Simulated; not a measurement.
A plane-wave DFT run (scalar-relativistic PAW potentials unless the input names others): input and command.

```yaml
crystal:
  lattice:
    - [3.807652, 0.0, 0.0]
    - [0.0, 3.807652, 0.0]
    - [0.0, 0.0, 3.807652]
  atoms:
    - { symbol: In, position: [-0.0590915346, -0.0590915346, 0.0], spin: 2.0 }
    - { symbol: Sb, position: [0.5, 0.5, 0.5] }
basis:
  ecutwfc: 420
kpoints:
  mp_grid: { grid: [12, 12, 12] }
hamiltonian:
  xc: pbe
  dispersion: d3bj
scf:
  occupations: { method: gaussian, width: 0.15 }
  max_iter: 80
output:
  forces: true
  eigenvalues: true
  stress: true
```

```bash
dft run input.yaml --threads 1 --pin off --max-ram 2560MiB --backend cpu --events-out ev --progress --plain --runs-dir out
```

Task: What will the program do with this input?

Result: The program refuses it, because of a moment without spin polarisation (crystal.atoms[0].spin: not typed → 2.0). Without that key it is accepted.

Abridged log:
```
Error: inconsistent input (magnetization.spin_polarized): false but per-atom `spin:`, `per_species`, `initial_magnetization`, `magnetic_field`, or `spin_locking` is set
```